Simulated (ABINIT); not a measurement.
# InGaP2 (R3m) in ABINIT: relaxation of cell and atoms with PBEsol

Aim: the relaxation of cell and atoms of InGaP2 with PBEsol.

Everything below comes from runs of ABINIT 10.8.3 (patched build). Logs are shortened: lines on timing, memory, paths and dates and some standing lists are left out, and cuts for length are marked. The log counts tension as positive stress, the text compression.

### Step 1. The structure

The structure is trigonal, space group R3m (No. 160). The conventional cell has a = 4.055 Å, b = 4.055 Å, c = 19.903 Å, α = 90.00°, β = 90.00°, γ = 120.00°. Around In (site symmetry 3m) lie 4 P at 2.52 to 2.58 Å. Around Ga (site symmetry 3m) lie 4 P at 2.38 to 2.45 Å. Around P (site symmetry 3m) lie 3 Ga at 2.45 Å and 1 In at 2.58 Å. Around P (site symmetry 3m) lie 1 Ga at 2.38 Å and 3 In at 2.52 Å.

The cell comes from a database or a generator and needn't be the stable form of this composition.

### Step 2. Relaxation of cell and atoms, PBEsol

File run.abi:

```
# Pseudopotentials
pp_dirpath "./"
pseudos "In.GGA_PBE-JTH.xml, Ga.GGA_PBE-JTH.xml, P.GGA_PBE-JTH.xml"

# Structure
acell 13.2947059917 13.2947059917 13.2947059917
rprim
     0.2881731564     0.1663768494     0.9430137729
    -0.2881731564     0.1663768494     0.9430137729
     0.0000000000    -0.3327536988     0.9430137729
ntypat 3
znucl 49 31 15
natom 4
typat 1 2 3 3
xred
     0.4997530000     0.4997530000     0.4997530000
     0.9997810000     0.9997810000     0.9997810000
     0.3700420000     0.3700420000     0.3700420000
     0.8804250000     0.8804250000     0.8804250000
chkprim 0
chksymtnons 0
tolsym 1.0e-6

# Plane-wave basis
ecut 22.0
pawecutdg 44.0
pawxcdev 0

# k points
kptopt 1
ngkpt 5 5 5
nshiftk 1
shiftk 0.0 0.0 0.0

# Exchange and correlation
ixc -116133

# Bands and occupations
nband 22
occopt 3
tsmear 0.05 eV

# SCF cycle
nstep 100
tolvrs 1.0e-9

# Output
iomode 3
prtwf 0
prtden 0
prteig 0
prtebands 0
enunit 1
prtvol 2

# Relaxation
ionmov 2
ntime 60
tolmxf 0.0002
optcell 2
dilatmx 1.08
ecutsm 0.5
```

Potentials or basis: JTH PAW PBE v2.0.

On the command line:

```console
$ abinit run.abi > log 2>&1
```

run.abo:

```text
.Version 10.8.3 of ABINIT
 Symmetries : space group R3 m (#160); Bravais hR (rhombohedral)
================================================================================
 Values of the parameters that define the memory need of the present run
     intxc =       0    ionmov =       2      iscf =      17    lmnmax =      18
     lnmax =       6     mgfft =      64  mpssoang =       3    mqgrid =    3001
     natom =       4  nloc_mem =       2    nspden =       1   nspinor =       1
    nsppol =       1      nsym =       6    n1xccc =       1    ntypat =       3
    occopt =       3   xclevel =       2
       mpw =        3979          nfft =      262144          nkpt =          19
 PAW method is used; the additional fine FFT grid is defined by:
   mgfftf=        90    nfftf =    729000
================================================================================
================================================================================

--------------------------------------------------------------------------------
------------- Echo of variables that govern the present computation ------------
--------------------------------------------------------------------------------
 -outvars: echo values of preprocessed input variables --------
            acell      1.3294705992E+01  1.3294705992E+01  1.3294705992E+01 Bohr
              amu      1.14820000E+02  6.97230000E+01  3.09737620E+01
          chkprim           0
      chksymtnons           0
          dilatmx      1.08000000E+00
             ecut      2.20000000E+01 Hartree
           ecutsm      5.00000000E-01 Hartree
           enunit           1
           ionmov           2
              ixc     -116133
         kptrlatt        5    0    0      0    5    0      0    0    5
          kptrlen      3.83117739E+01
            natom           4
            nband          22
            ngfft          64      64      64
          ngfftdg          90      90      90
             nkpt          19
            nstep         100
             nsym           6
            ntime          60
           ntypat           3
           occopt           3
          optcell           2
        pawecutdg      4.40000000E+01 Hartree
         pawxcdev           0
           prtden           0
        prtebands           0
           prteig           0
           prtvol           2
            prtwf           0
            rprim      2.8817315640E-01  1.6637684940E-01  9.4301377290E-01
                      -2.8817315640E-01  1.6637684940E-01  9.4301377290E-01
                       0.0000000000E+00 -3.3275369880E-01  9.4301377290E-01
          spgroup         160
           tolmxf      2.00000000E-04
           tolsym      1.00000000E-06
           tolvrs      1.00000000E-09
           tsmear      1.83746611E-03 Hartree
            typat      1  2  3  3
           useylm           1
           xangst      4.4627762536E-17 -1.1882091356E-17  9.9465981039E+00
                       5.8850164810E-17 -2.2429726280E-16  1.9898669541E+01
                       4.7062214999E-17 -4.6673530049E-17  7.3649563996E+00
                      -1.4382774106E-17  3.0261279466E-16  1.7523123694E+01
            xcart      8.4334248805E-17 -2.2453898466E-17  1.8796346301E+01
                       1.1121069396E-16 -4.2386039747E-16  3.7603035702E+01
                       8.8934697226E-17 -8.8200189123E-17  1.3917750525E+01
                      -2.7179503992E-17  5.7185530411E-16  3.3113904653E+01
             xred      4.9975300000E-01  4.9975300000E-01  4.9975300000E-01
                       9.9978100000E-01  9.9978100000E-01  9.9978100000E-01
                       3.7004200000E-01  3.7004200000E-01  3.7004200000E-01
                       8.8042500000E-01  8.8042500000E-01  8.8042500000E-01
            znucl       49.00000   31.00000   15.00000

================================================================================

 chkinp: Checking input parameters for consistency.

================================================================================
== DATASET  1 ==================================================================

--- !DatasetInfo
[... 1068 lines left out ...]
 cartesian forces (hartree/bohr) at end:
    1      0.00000000000000    -0.00000000000000    -0.00003407034463
    2      0.00000000000000    -0.00000000000000    -0.00012272711393
    3      0.00000000000000    -0.00000000000000    -0.00001564883473
    4     -0.00000000000000     0.00000000000000     0.00017244629330
 frms,max,avg= 6.2051956E-05 1.7244629E-04   0.000E+00  0.000E+00  3.102E-05 h/b

 cartesian forces (eV/Angstrom) at end:
    1      0.00000000000000    -0.00000000000000    -0.00175196756176
    2      0.00000000000000    -0.00000000000000    -0.00631088193817
    3      0.00000000000000    -0.00000000000000    -0.00080469543597
    4     -0.00000000000000     0.00000000000000     0.00886754493590
 frms,max,avg= 3.1908399E-03 8.8675449E-03   0.000E+00  0.000E+00  1.595E-03 e/A
 length scales= 13.126306815797 13.126306815797 13.126306815661 bohr
              =  6.946142425528  6.946142425528  6.946142425456 angstroms
 Fermi (or HOMO) energy (eV) =   5.22907   Average Vxc (eV)=  -9.49165
 Eigenvalues (   eV  ) for nkpt=  19  k points:
 kpt#   1, nband= 22, wtk=  0.00800, kpt=  0.0000  0.0000  0.0000 (reduced coord)
  -9.88232   -9.81467   -9.81467   -9.75076   -9.75076   -9.39321   -9.32009   -9.32009
  -9.16585   -9.16585   -7.22085   -5.27883   -1.47654    3.62591    3.62591    4.68584
   4.88684    4.88684    5.52884    6.50383    8.59259    8.59259
 kpt#   2, nband= 22, wtk=  0.04800, kpt=  0.2000  0.0000  0.0000 (reduced coord)
  -9.87922   -9.82712   -9.80478   -9.75530   -9.74908   -9.41281   -9.31980   -9.29451
  -9.18104   -9.16137   -6.78122   -5.00187   -1.24061    1.65862    2.51207    3.19585
   4.08255    4.15383    7.02023    7.73931    8.26728    9.35681
 kpt#   3, nband= 22, wtk=  0.04800, kpt=  0.4000  0.0000  0.0000 (reduced coord)
  -9.88261   -9.83952   -9.79120   -9.76195   -9.74374   -9.47170   -9.28916   -9.26387
  -9.19954   -9.14226   -5.65118   -4.67066   -1.31966   -0.06355    1.16035    2.54703
   2.68659    3.30935    6.80518    7.70916    8.87541    9.87579
 kpt#   4, nband= 22, wtk=  0.04800, kpt=  0.2000  0.2000  0.0000 (reduced coord)
  -9.87964   -9.82709   -9.80507   -9.75519   -9.74931   -9.41258   -9.32039   -9.29401
  -9.18088   -9.16109   -6.74529   -5.09017   -1.11115    1.67266    2.34323    3.03197
   4.31691    4.43561    6.58313    7.42065    9.16100    9.26644
 kpt#   5, nband= 22, wtk=  0.09600, kpt=  0.4000  0.2000  0.0000 (reduced coord)
[... 44 lines left out ...]
  -9.87935   -9.84780   -9.79249   -9.75994   -9.74762   -9.46491   -9.28110   -9.26895
  -9.18980   -9.15330   -5.06814   -4.57222   -1.52351   -0.90409    1.39476    1.92472
   2.23241    3.33665    7.36507    7.49204    8.49071    9.55761
 kpt#  17, nband= 22, wtk=  0.04800, kpt= -0.4000 -0.4000  0.2000 (reduced coord)
  -9.88603   -9.84193   -9.79189   -9.76324   -9.74411   -9.46846   -9.28678   -9.26265
  -9.19719   -9.14188   -5.42695   -4.94739   -1.33750   -0.64304    2.36883    2.39598
   2.98398    3.80125    6.26206    6.88038    7.20474    9.38173
 kpt#  18, nband= 22, wtk=  0.01600, kpt=  0.4000  0.4000  0.4000 (reduced coord)
  -9.87976   -9.81387   -9.81387   -9.75006   -9.75006   -9.40076   -9.32142   -9.32142
  -9.16630   -9.16630   -6.77328   -6.14414    0.28173    1.88138    3.81472    3.81472
   4.53118    4.53118    5.99888    7.21227    9.03776    9.03776
 kpt#  19, nband= 22, wtk=  0.04800, kpt= -0.4000  0.4000  0.4000 (reduced coord)
  -9.87888   -9.82706   -9.80417   -9.75547   -9.74884   -9.42010   -9.31424   -9.29545
  -9.18112   -9.16139   -6.27320   -5.89824    0.32988    1.07416    2.27232    3.16156
   3.23401    4.19317    7.03612    7.95297    8.24402    9.66608
 Total charge density [el/Bohr^3]
)     Maximum=    3.7328E+00  at reduced coord.    0.5000    0.5000    0.5000
)Next maximum=    3.6782E+00  at reduced coord.    0.4889    0.5000    0.5111
)     Minimum=   -1.6669E-02  at reduced coord.    0.8889    0.8778    0.8778
)Next minimum=   -1.6669E-02  at reduced coord.    0.8778    0.8889    0.8778
   Integrated=    3.6000E+01

--- !EnergyTerms
iteration_state     : {dtset: 1, itime: 8, icycle: 1, }
comment             : Components of total free energy in Hartree
kinetic             :  2.38927468717155E+01
hartree             :  5.17258090605447E+01
xc                  : -1.35697149403874E+01
Ewald energy        : -9.27243878586789E+01
psp_core            :  2.93930084355393E+00
local_psp           : -1.37366228641761E+02
PAW spherical_terms :  1.46497799737739E+01
internal            : -1.50452694691239E+02
'-kT*entropy'       : -1.11604019219795E-06
total_energy        : -1.50452695807279E+02
total_energy_eV     : -4.09402641736096E+03
...

--- !EnergyTermsDC
iteration_state     : {dtset: 1, itime: 8, icycle: 1, }
comment             : '"Double-counting" decomposition of free energy'
band_energy         : -7.05465434053533E+00
Ewald energy        : -9.27243878586789E+01
psp_core            :  2.93930084355393E+00
xc_dc               : -5.37317334410401E+01
PAW spherical_terms :  1.18779155880620E-01
internal            : -1.50452695640820E+02
'-kT*entropy'       : -1.11604019219795E-06
total_energy_dc     : -1.50452696756860E+02
total_energy_dc_eV  : -4.09402644320037E+03
...

--- !EnergyTermsWithPAWCore
iteration_state     : {dtset: 1, itime: 8, icycle: 1, }
comment             : 'Components of total free energy, including PAW core contributions'
Total energy        : -8.50473841373289E+03
Total energy DC     : -8.50473841468247E+03
Total energy (eV)   : -2.31425721897117E+05
Total energy DC (eV): -2.31425721922957E+05
...

 rms coord change=  2.0888E-04   atom, delta coord (reduced):
     1       -0.000332522921     -0.000332522921     -0.000332522921
     2        0.000240306179      0.000240306179      0.000240306179
     3        0.000014887361      0.000014887361      0.000014887361
     4        0.000077329381      0.000077329381      0.000077329381

 Cartesian components of stress tensor (hartree/bohr^3)
  sigma(1 1)= -7.34670644E-08  sigma(3 2)=  0.00000000E+00
  sigma(2 2)= -7.34658700E-08  sigma(3 1)=  0.00000000E+00
  sigma(3 3)=  1.85519568E-07  sigma(2 1)=  0.00000000E+00

-Cartesian components of stress tensor (GPa)         [Pressure= -3.7842E-04 GPa]
- sigma(1 1)= -2.16147566E-03  sigma(3 2)=  0.00000000E+00
- sigma(2 2)= -2.16144052E-03  sigma(3 1)=  0.00000000E+00
- sigma(3 3)=  5.45817414E-03  sigma(2 1)=  0.00000000E+00

== END DATASET(S) ==============================================================
================================================================================

 -outvars: echo values of variables after computation  --------
            acell      1.3126306816E+01  1.3126306816E+01  1.3126306816E+01 Bohr
           etotal     -1.5045269676E+02
            fcart      1.0151791215E-20 -9.8690135296E-21 -3.4070344631E-05
                       5.3631126481E-20 -1.3579523279E-20 -1.2272711393E-04
                       2.3418523435E-21 -9.2980807241E-21 -1.5648834730E-05
                      -6.6124770040E-20  3.2746617533E-20  1.7244629330E-04
            rprim      2.8835656850E-01  1.6648274243E-01  9.4293901493E-01
                      -2.8835656850E-01  1.6648274243E-01  9.4293901493E-01
                       0.0000000000E+00 -3.3296548485E-01  9.4293901494E-01
           strten     -7.3467064362E-08 -7.3465870023E-08  1.8551956836E-07
                       0.0000000000E+00  0.0000000000E+00  0.0000000000E+00
           xangst      1.5711182099E-16 -2.3366652404E-16  9.8132957864E+00
                       3.2941939552E-16 -8.8106737348E-16  1.9649784742E+01
                       5.2205727964E-17 -3.4553306695E-17  7.2713832535E+00
                       1.9845288731E-16  9.1795988313E-17  1.7301312612E+01
             xred      4.9942047708E-01  4.9942047708E-01  4.9942047708E-01
                       1.0000213062E+00  1.0000213062E+00  1.0000213062E+00
                       3.7005688736E-01  3.7005688736E-01  3.7005688736E-01
                       8.8050232938E-01  8.8050232938E-01  8.8050232938E-01
 Calculation completed.
```

Run time: 48 min. Hardware: 1 thread of Intel Xeon at 2.50GHz (Skylake/Cascade Lake), shared host; peak memory 0.4 GiB.

What came out:

- Free energy: -4094.0264 eV
- Relaxed volume: 22.76 Å³/atom
- Relaxed cell: a = 6.946 Å, b = 6.946 Å, c = 6.946 Å, α = 33.52°, β = 33.52°, γ = 33.52°
- Space group after relaxing (to 0.05 Å): R3m (No. 160)
- Energy gained by relaxing: 7.0 meV/atom
- Ionic steps: 8
- Pressure after relaxing: 0.0 GPa
- Largest force after relaxing: 0.009 eV/Å
- Band gap on the k mesh: 0.64 eV, direct
- Valence electrons inside the program's atomic spheres: In 11.31; Ga 11.04; P 1.55, 1.58

Forces in eV/Å, atoms in the order of the input:
```
In   0.000  0.000 -0.002
Ga   0.000  0.000 -0.006
P    0.000  0.000 -0.001
P    0.000  0.000  0.009
```

The path:
```tsv
step	energy change (eV)	largest force (eV/Å)	pressure (GPa)	volume (Å³)
1	0.0000	0.0524	-2.51	94.46
2	-0.0103	0.0398	-2.02	93.74
3	-0.0276	0.0596	0.11	90.93
4	-0.0277	0.0484	0.00	91.06
5	-0.0278	0.0340	-0.05	91.11
6	-0.0279	0.0137	-0.06	91.11
7	-0.0279	0.0117	-0.02	91.06
8	-0.0279	0.0089	0.00	91.03
```

Final structure:
```cif
data_structure
_symmetry_space_group_name_H-M 'P 1'
_symmetry_Int_Tables_number 1
_cell_length_a 6.9461
_cell_length_b 6.9461
_cell_length_c 6.9461
_cell_angle_alpha 33.519
_cell_angle_beta 33.519
_cell_angle_gamma 33.519
_cell_volume 91.03
loop_
_atom_site_label
_atom_site_type_symbol
_atom_site_fract_x
_atom_site_fract_y
_atom_site_fract_z
_atom_site_occupancy
In1 In 0.49942 0.49942 0.49942 1
Ga1 Ga 0.00002 0.00002 0.00002 1
P1 P 0.37006 0.37006 0.37006 1
P2 P 0.88050 0.88050 0.88050 1
```

Levels at points of the mesh, in eV from the valence-band top:
| k point | band 15 | band 16 | band 17 | band 18 | band 19 | band 20 | band 21 | band 22 |
| --- | --- | --- | --- | --- | --- | --- | --- | --- |
| (0.00, 0.00, 0.00) | -1.26 | -0.20 | 0.00 | 0.00 | 0.64 | 1.62 | 3.71 | 3.71 |

Caveat: the PAW data sets were made with another functional, which shifts forces and pressure a little; spin-orbit coupling is left out, which moves the levels of the heavy elements; an odd mesh through Γ misses points on the zone boundary, where band edges often lie.
